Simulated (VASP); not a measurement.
This VASP 6.6.1 run on InP needs a look.

The input INCAR:

```
  PREC = Accurate
  ENCUT = 500
  EDIFF = 1E-6
  ISMEAR = 0
  SIGMA = 0.01
  LREAL = False
  LASPH = True
  NELM = 74
  ALGO = Damped
  ISIF = 2
  LWAVE = False
  LCHARG = True
  GGA = PS
  LVHAR = True
  TIME = 8.0
```

File KPOINTS:

```
Automatic mesh
0
Gamma
  8 8 8
```

POSCAR

```
InP
4.1543
    0.012099752064      0.694024504730      0.719835110608
    0.703321859278      0.003892111788      0.728042991599
    0.704127289796      0.703037334810      0.003086681270
In P
1 1
Direct
    0.0000000000      0.0000000000      0.0000000000
    0.7500000000      0.7500000000      0.7500000000
```

Potentials or basis: VASP PAW PBE potentials, release 64 (In, P).

The run is started by

```sh
$ cat potpaw_PBE.64/In/POTCAR potpaw_PBE.64/P/POTCAR > POTCAR
$ mpirun -np 1 vasp_std > vasp.out
```

OUTCAR:

```text
PREC = Accurate
   ENCUT = 500
   EDIFF = 1E-6
   ISMEAR = 0
   LREAL = False
   LASPH = True
   NELM = 74
   ISIF = 2
   GGA = PS

 ion  position               nearest neighbor table
   1  0.000  0.000  0.000-   2 2.50   2 2.54   2 2.55   2 2.56
   2  0.750  0.750  0.750-   1 2.50   1 2.54   1 2.55   1 2.56

  Warning from LATTYP: Got some problem with cell dimensions!
  Tried to take original basis but could not verify dimensions!
  LATTYP: Found a triclinic cell.
 ALAT       =     4.1391333288
[... 462 lines left out ...]
  FORCE on cell =-STRESS in cart. coord.  units (eV):
  Direction    XX          YY          ZZ          XY          YZ          ZX
  --------------------------------------------------------------------------------------
  -------------------------------------------------------------------------------------
  Total       23.0524966     22.7666131     24.2092892     -0.3837176      1.2081224     -0.5320716
  in kB      733.7927255    724.6926610    770.6150302    -12.2142603     38.4562017    -16.9365714
  external PRESSURE =     743.0334722 kB  Pullay stress =       0.0000000 kB

 VOLUME and BASIS-vectors are now :
 -----------------------------------------------------------------------------
  energy-cutoff  :      500.00
  volume of cell :       50.33
      direct lattice vectors                 reciprocal lattice vectors
     0.050266000  2.883186000  2.990411000    -0.175495420  0.175027259  0.168600674
     2.921810000  0.016169000  3.024509000     0.172786449 -0.173777188  0.164641807
     2.925156000  2.920628000  0.012823000     0.172289026  0.170570734 -0.167350719

 POSITION                                       TOTAL-FORCE (eV/Angst)
 -----------------------------------------------------------------------------------
      0.00000      0.00000      0.00000         0.801900     -0.491571     -0.557284
      4.42292      4.36499      4.52081        -0.801900      0.491571      0.557284
 -----------------------------------------------------------------------------------
    total drift:                               -0.566795     -0.271921      0.151361

  FREE ENERGIE OF THE ION-ELECTRON SYSTEM (eV)
  ---------------------------------------------------
  free  energy   TOTEN  =       135.1673264072 eV

  energy  without entropy=      135.1673264072  energy(sigma->0) =      135.16732641
```

On the terminal:

```text
POSCAR found type information on POSCAR InP
[... 34 lines left out ...]
 -----------------------------------------------------------------------------
```

Diagnose the run.

The run did not converge. The input holds a flaw that was put in on purpose: damping step far too long (ALGO = Damped; TIME = 8).

Time and hardware: the VASP run behind this (2 atoms in its input) lasted 3.3 min of wall time on one MPI rank of Intel Xeon Platinum 8375C (Ice Lake). The host was shared, so the time is rough.
